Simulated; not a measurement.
InS (started from an entry of an open crystallographic database), relaxed with r2SCAN: 5 runs, each a calculation of independent-particle optics. Space group Pnnm (No. 58), orthorhombic; a = 4.698 Å, b = 10.671 Å, c = 3.964 Å in the conventional setting, 24.84 Å³ an atom. In is surrounded by 3 S at 2.53–2.56 Å and 1 In at 2.80 Å; S is surrounded by 3 In at 2.53–2.56 Å. Spin-unpolarised throughout; all numbers are computed.

```
CELL_PARAMETERS angstrom
4.69768 0.00000 0.00000
0.00000 10.67145 0.00000
0.00000 0.00000 3.96438
ATOMIC_POSITIONS crystal
In 0.12363 0.11937 0.00000
In 0.87637 0.88063 0.00000
In 0.62363 0.38063 0.50000
In 0.37637 0.61937 0.50000
S 0.95804 0.34449 0.00000
S 0.04196 0.65551 0.00000
S 0.45804 0.15551 0.50000
S 0.54196 0.84449 0.50000
```

On meshes this coarse, single peaks can be features of the mesh. No local fields, no excitons; the zone sum runs over the cells of the mesh, and ε∞ includes the bands left out of the spectrum. Up to four peaks are listed, those above 15 % of the tallest and inside the complete range; the four can differ from row to row. Rows marked drawn have settings drawn at random (some not listed).

```tsv
functional	k mesh	broadening (eV)	scissors (eV)	range (eV)	settings	direct gap on the mesh before scissors (eV)	ε∞ xx	ε∞ yy	ε∞ zz	complete up to (eV)	tallest peaks of mean ε₂ (eV)
PBE	4×2×6	0.1	0.00	0–13	chosen	1.99	8.65	11.35	8.47	13.0	2.80 3.45 4.05 4.65
r2SCAN	4×2×6	0.1	0.00	0–13	chosen	2.35	7.44	9.51	7.39	13.0	3.55 3.90 4.45 5.05
PBE	4×2×6	0.1	0.80 (to HSE06)	0–13	chosen	1.99	7.43	9.45	7.39	13.0	3.60 4.25 4.85 5.45
PBEsol	4×2×4	0.25	1.00	2–30	drawn	1.94	7.52	9.50	7.47	30.0	4.35
LDA	4×2×4	0.4	0.00	2–10	drawn	1.87	9.40	12.52	9.12	10.0	3.20 4.60
```

The fundamental gap is indirect (1.76 eV with PBE on 4×2×6); the table holds the direct one.

Spin-orbit coupling is left out, which matters wherever the heavy atoms make up the band edges.

Time and hardware: 5 timed runs behind this (inputs of 8 atoms) took 58 s to 2.7 min of wall time each (median 96 s), on 4 threads of Arm Neoverse V1. Launch command: `dft run input.yaml --threads 4 --pin off --max-ram 5529MiB --backend cpu --events-out ev --progress --plain --runs-dir out`. The hosts were shared, so the times are rough. The program was a development build.
